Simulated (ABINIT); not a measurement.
SiRu:

```
Ru Si
1.0
     2.91612    0.00000    0.00000
     0.00000    2.91612    0.00000
     0.00000    0.00000    2.91612
Ru Si
1 1
Cartesian
  0.0000 0.0000 0.0000
  1.4581 1.4581 1.4581
```

The cell comes from a database or a generator and needn't be the stable form of this composition.

Program: ABINIT 10.8.3 (patched build). Alike in all runs: task single point; potentials or basis JTH PAW PBE v2.0; no spin polarisation; cell as given; k mesh 9 × 9 × 9; cutoff (eV) 490; smearing fermi-dirac 0.05 eV.

Problem. Order these runs on this cell by their pressure, lowest first.
A. level WC
B. level BLYP
C. level PW91
D. level AM05
E. level LDA

Solution. E (-5.2 GPa), D (-3.1 GPa), A (0.5 GPa), C (6.8 GPa), B (17.7 GPa).

Caveats: the PAW data sets were made with another functional, which shifts forces and pressure a little.

Runs at the PBE level aren't shown here.

Wall-clock times with 2 atoms in the input: LDA single point, 22 s; AM05 single point, 38 s; BLYP single point, 39 s; WC single point, 46 s; PW91 single point, 59 s. They ran on one thread of Arm Neoverse V1. This isn't a like-for-like benchmark. The hosts were shared, so the times are rough.
